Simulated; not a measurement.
A plane-wave DFT run (scalar-relativistic PAW potentials unless the input names others): input and command.

```yaml
crystal:
  lattice:
    - [6.6994692723, 0.0, 0.0]
    - [-3.3497346361, 5.8019105817, 0.0]
    - [0.0, 0.0, 5.0273117843]
  atoms:
    - { symbol: Zr, position: [0.3333333333, 0.1666666667, 0.25] }
    - { symbol: Zr, position: [0.3333333333, 0.6666666667, 0.25] }
    - { symbol: Zr, position: [0.8333333333, 0.1666666667, 0.25] }
    - { symbol: Zr, position: [0.8333333333, 0.6666666667, 0.25] }
    - { symbol: Zr, position: [0.1666666667, 0.3333333333, 0.75] }
    - { symbol: Zr, position: [0.1666666667, 0.8333333333, 0.75] }
    - { symbol: Zr, position: [0.6666666667, 0.3333333333, 0.75] }
    - { symbol: Zr, position: [0.6666666667, 0.8333333333, 0.75] }
basis:
  ecutwfc: 420
kpoints:
  mp_grid: { grid: [6, 6, 7] }
hamiltonian:
  xc: pbe
scf:
  occupations: { method: fixed }
  max_iter: 60
output:
  forces: true
  eigenvalues: true
  stress: true
```

```bash
dft run input.yaml --threads 8 --pin off --max-ram 20480MiB --backend cpu --events-out ev --progress --plain --runs-dir out
```

Abridged log:
```
Basis set: ecut = 420 eV, 3785 PW (Γ), exchange–correlation on 90×90×72 points (8 copies of the dense FFT grid, shifted against one another)
Bands: 58, of which v1, the nominal top of the filled ones, is band 48 counted from 1 (47 counted from 0)
Symmetry: 96 space group operations
k-points: 28 of 252
SCF iter   1: F=—  HF=-33470.202266 eV  |F-HF|=—  |Δ(HF+E_count)|=         —  Δρ=3.00e-3  dr2=1.02e-2  ethr=1.77e-3  ⟨swp⟩=4.3  Hψ=5704  notcnv=0  defer=118
SCF iter   2: F=—  HF=-33470.199794 eV  |F-HF|=—  |Δ(HF+E_count)|=   2.47e-3  Δρ=1.65e-3  dr2=3.10e-3  ethr=1.06e-5  ⟨swp⟩=2.1  Hψ=3283  notcnv=0  defer=211
SCF iter   3: F=—  HF=-33470.200435 eV  |F-HF|=—  |Δ(HF+E_count)|=   6.41e-4  Δρ=2.05e-4  dr2=4.47e-5  ethr=3.23e-6  ⟨swp⟩=2.8  Hψ=2958  notcnv=0  defer=216
SCF iter   4: F=—  HF=-33470.200347 eV  |F-HF|=—  |Δ(HF+E_count)|=   8.80e-5  Δρ=4.35e-5  dr2=2.78e-6  ethr=4.66e-8  ⟨swp⟩=2.2  Hψ=2059  notcnv=1  defer=93
SCF iter   5: F=-33470.200348 eV  HF=-33470.200348 eV  |F-HF|=3.00e-8  |Δ(HF+E_count)|=   1.02e-6  Δρ=7.84e-6  dr2=8.62e-8  ethr=2.90e-9  ⟨swp⟩=2.4  Hψ=1882  notcnv=0  defer=94
SCF iter   6: F=-33470.200348 eV  HF=-33470.200348 eV  |F-HF|=3.86e-10  |Δ(HF+E_count)|=   1.48e-8  Δρ=8.85e-7  dr2=1.11e-9  ethr=8.98e-11  ⟨swp⟩=9.0  Hψ=6389  notcnv=0
SCF 1 converged in 6 iterations: F = -33470.200348 eV  dr2 = 1.11e-9
SCF converged after 6 iterations
Free energy (F): -33470.200348 eV
Harris-Foulkes:  -33470.200348 eV  (|F-HF|=3.86e-10)
Internal energy: -33470.200348 eV  (E = F + TS)
E sigma→0 (E₀):  -33470.200348 eV
Fermi energy:    13.708984 eV
--- Forces (eV/Å), atoms counted from 1 ---
  atom   1  Zr     0.00000000     0.00000000     0.00000000
  atom   2  Zr     0.00000000     0.00000000     0.00000000
  atom   3  Zr     0.00000000     0.00000000     0.00000000
  atom   4  Zr     0.00000000     0.00000000     0.00000000
  atom   5  Zr     0.00000000     0.00000000     0.00000000
  atom   6  Zr     0.00000000     0.00000000     0.00000000
  atom   7  Zr     0.00000000     0.00000000     0.00000000
  atom   8  Zr     0.00000000     0.00000000     0.00000000
--- Stress (GPa, compression-positive) ---
       -4.742338       0.000000       0.000000
        0.000000      -4.742338       0.000000
        0.000000       0.000000      -1.948188
  P = ⅓ Tr σ = -3.8110 GPa (-38.110 kbar)
```

Question: Find the fault.

Answer: The fault is fixed occupations on a metal: they fill the same number of bands at every k-point, while the true filling differs from point to point (scf.occupations: {"method": "gaussian", "width": 0.1} → {"method": "fixed"}, the first being the value of the sound run). Setting it back cures it. The log, from which this was withheld above, says: «WARN: a fill by count may have filled part of one level: at k-index 3 the highest filled band, 13.708984 eV, and the lowest empty band, 13.708984 eV, stand 7.638e-14 eV apart, within the solve's uncertainty, 3.162e-4 eV. If they are one level, whatever splits it, however little, can move the result. A smearing (`scf.occupations.method` with a `width`) well over the split that the run's distortions make …» The run converged all the same, with an energy at zero smearing 30.65 meV/atom above the reference's, pressure -3.81 GPa, largest force 0.000 eV/Å, no gap on the mesh, so convergence alone doesn't show that an input is right. A reference run from the same start on usual settings converged with pressure -3.47 GPa, largest force 0.000 eV/Å, no gap on the mesh.

It took 3.9 s on 8 threads of Intel(R) Xeon(R) Platinum 8488C (Sapphire Rapids) (shared host), peak memory 0.99 GiB.